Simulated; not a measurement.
A plane-wave DFT run (scalar-relativistic PAW potentials unless the input names others): input and command.

```yaml
crystal:
  lattice:
    - [1.9097517151, 1.1246475801, 6.3696280254]
    - [-1.9097517151, 1.1246475801, 6.3696280254]
    - [0.0, -2.2492951603, 6.3696280254]
  atoms:
    - { symbol: "Y", position: [0.2408306416, 0.2408306416, 0.2408306416] }
    - { symbol: "Y", position: [0.7591693584, 0.7591693584, 0.7591693584] }
    - { symbol: O, position: [0.1218099446, 0.1218099446, 0.1218099446] }
    - { symbol: O, position: [0.8781900554, 0.8781900554, 0.8781900554] }
    - { symbol: F, position: [0.3700743617, 0.3700743617, 0.3700743617] }
    - { symbol: F, position: [0.6299256383, 0.6299256383, 0.6299256383] }
basis:
  ecutwfc: 420
kpoints:
  mp_grid: { grid: [6, 6, 6] }
hamiltonian:
  xc: pbe
  hubbard: { sites: [{ species: "Y", l: d, u_eff: -5.0 }] }
scf:
  occupations: { method: gaussian, width: 0.05 }
  max_iter: 50
output:
  forces: true
  eigenvalues: true
  stress: true
```

```bash
dft run input.yaml --threads 1 --pin off --max-ram 2560MiB --backend cpu --events-out ev --progress --plain --runs-dir out
```

Abridged log:
```
Y: projections on atomic orbitals take those of the free atom [Ar 3d10] 4s2 4p6 4d1 5s2, of charge +0.00 (hamiltonian.pseudopotentials.projection_atoms); the dataset's partial waves leave at most 3.7e-6 of an orbital's norm unspanned inside its sphere
O: projections on atomic orbitals take those of the free atom [He] 2s2 2p4, of charge +0.00 (hamiltonian.pseudopotentials.projection_atoms); the dataset's partial waves leave at most 1.9e-8 of an orbital's norm unspanned inside its sphere
F: projections on atomic orbitals take those of the free atom [He] 2s2 2p5, of charge +0.00 (hamiltonian.pseudopotentials.projection_atoms); the dataset's partial waves leave at most 1.6e-8 of an orbital's norm unspanned inside its sphere
Pseudopotentials: kind: paw
Pseudopotential: Y, paw, valence charge 11, recommended cutoff 420 eV (normal)
Pseudopotential: O, paw, valence charge 6, recommended cutoff 420 eV (normal)
Pseudopotential: F, paw, valence charge 7, recommended cutoff 420 eV (normal)
Functional definition: PBE
Crystal: 6 atoms, lattice volume = 82.084 Å³
Basis set: ecut = 420 eV, 1621 PW (Γ), FFT grids on a1−a2, a1−a3, a1, exchange–correlation on 54×54×96 points (8 copies of the dense FFT grid, shifted against one another)
Bands: 30, of which v1, the nominal top of the filled ones, is band 24 counted from 1 (23 counted from 0)
Symmetry: 4 space group operations
Space group: C2/m (ITA 12), of the structure as read, at distance tolerance 4.3e-5 Å
k-points: 68 of 216
Initial density: superposition of atomic densities (chi_scale 0.1, normalization cell, long waves of neutral atoms under a Hubbard term (reshape's long-wave potential 0.37 eV rms, cloud 2.56 Å wide))
Initial wavefunctions: pseudopotential atomic-orbital guess
Functional: x = pbe(κ = 0.804, μ = 0.21951497), c = pbe(β = 0.06672455)
SCF iter   1: F=—  HF=-10480.369042 eV  |F-HF|=—  |Δ(HF+E_count)|=         —  Δρ=2.83e-1  dr2=9.07e1  ethr=3.10e-3  ⟨swp⟩=6.0  Hψ=8122  notcnv=0
SCF iter   2: F=—  HF=-10473.207900 eV  |F-HF|=—  |Δ(HF+E_count)|=    7.16e0  Δρ=1.91e-1  dr2=1.66e1  ethr=3.10e-3  ⟨swp⟩=4.6  Hψ=7443  notcnv=0  defer=99
SCF iter   3: F=—  HF=-10468.718654 eV  |F-HF|=—  |Δ(HF+E_count)|=    4.49e0  Δρ=5.65e-2  dr2=1.87e0  ethr=3.10e-3  ⟨swp⟩=3.1  Hψ=4544  notcnv=0  defer=100
SCF iter   4: F=—  HF=-10468.389874 eV  |F-HF|=—  |Δ(HF+E_count)|=   3.29e-1  Δρ=2.48e-2  dr2=4.81e-1  ethr=3.10e-3  ⟨swp⟩=2.0  Hψ=4383  notcnv=0  defer=105
SCF iter   5: F=—  HF=-10468.317224 eV  |F-HF|=—  |Δ(HF+E_count)|=   7.27e-2  Δρ=1.28e-2  dr2=2.08e-1  ethr=1.00e-3  ⟨swp⟩=2.0  Hψ=3048  notcnv=0  defer=105
SCF iter   6: F=—  HF=-10468.280539 eV  |F-HF|=—  |Δ(HF+E_count)|=   3.67e-2  Δρ=3.90e-3  dr2=2.27e-2  ethr=4.34e-4  ⟨swp⟩=2.1  Hψ=2654  notcnv=0  defer=105
SCF iter   7: F=—  HF=-10468.278047 eV  |F-HF|=—  |Δ(HF+E_count)|=   2.49e-3  Δρ=1.13e-3  dr2=9.92e-4  ethr=4.73e-5  ⟨swp⟩=2.1  Hψ=3633  notcnv=0  defer=100
SCF iter   8: F=—  HF=-10468.278064 eV  |F-HF|=—  |Δ(HF+E_count)|=   1.70e-5  Δρ=1.66e-4  dr2=4.16e-5  ethr=2.07e-6  ⟨swp⟩=2.0  Hψ=3260  notcnv=0  defer=100
SCF iter   9: F=—  HF=-10468.278087 eV  |F-HF|=—  |Δ(HF+E_count)|=   2.30e-5  Δρ=5.98e-5  dr2=6.24e-6  ethr=8.67e-8  ⟨swp⟩=2.0  Hψ=2727  notcnv=0  defer=100
SCF iter  10: F=—  HF=-10468.278088 eV  |F-HF|=—  |Δ(HF+E_count)|=   1.51e-6  Δρ=1.21e-5  dr2=2.49e-7  ethr=1.30e-8  ⟨swp⟩=2.0  Hψ=2740  notcnv=0  defer=100
SCF iter  11: F=-10468.278089 eV  HF=-10468.278089 eV  |F-HF|=1.55e-8  |Δ(HF+E_count)|=   1.72e-7  Δρ=2.78e-6  dr2=6.38e-9  ethr=2.08e-10  ⟨swp⟩=10.9  Hψ=10182  notcnv=0
SCF 1 converged in 11 iterations: F = -10468.278089 eV  dr2 = 6.38e-9
SCF converged after 11 iterations
Free energy (F): -10468.278089 eV
Harris-Foulkes:  -10468.278089 eV  (|F-HF|=1.55e-8)
Internal energy: -10468.278089 eV  (E = F + TS)
E sigma→0 (E₀):  -10468.278089 eV
Fermi energy:    9.118958 eV
--- Forces (eV/Å), atoms counted from 1 ---
  atom   1  Y      0.00000000    -0.01676411    -0.33888749
  atom   2  Y      0.00000000     0.01676411     0.33888749
  atom   3  O      0.00000000    -0.05169275     0.01959272
  atom   4  O      0.00000000     0.05169275    -0.01959272
  atom   5  F      0.00000000     0.01494618     0.07389621
  atom   6  F      0.00000000    -0.01494618    -0.07389621
--- Stress (GPa, compression-positive) ---
       -7.535427       0.000000       0.000000
        0.000000      -9.870425       0.576109
        0.000000       0.576109      -7.623563
  P = ⅓ Tr σ = -8.3431 GPa (-83.431 kbar)
Occupation matrices written to <dir>
```

Q: What is wrong with this input?

A: The fault is an enormous or negative U (hamiltonian.hubbard: not typed → {"sites": [{"species": "Y", "l": "d", "u_eff": -5.0}]}, the first being the value of the sound run). Setting it back cures it. The run converged all the same, with an energy at zero smearing 1.1 eV/atom below the reference's (the Hamiltonian itself differs), pressure -8.34 GPa, largest force 0.339 eV/Å, gap on the mesh 4.02 eV, so convergence alone doesn't show that an input is right. A reference run from the same start on usual settings converged with pressure -2.60 GPa, largest force 0.088 eV/Å, gap on the mesh 4.92 eV.

The run took 4.8 s on 1 thread of AMD EPYC 9R45 96-Core Processor (Zen 5), with other jobs on the host, peak memory 0.59 GiB.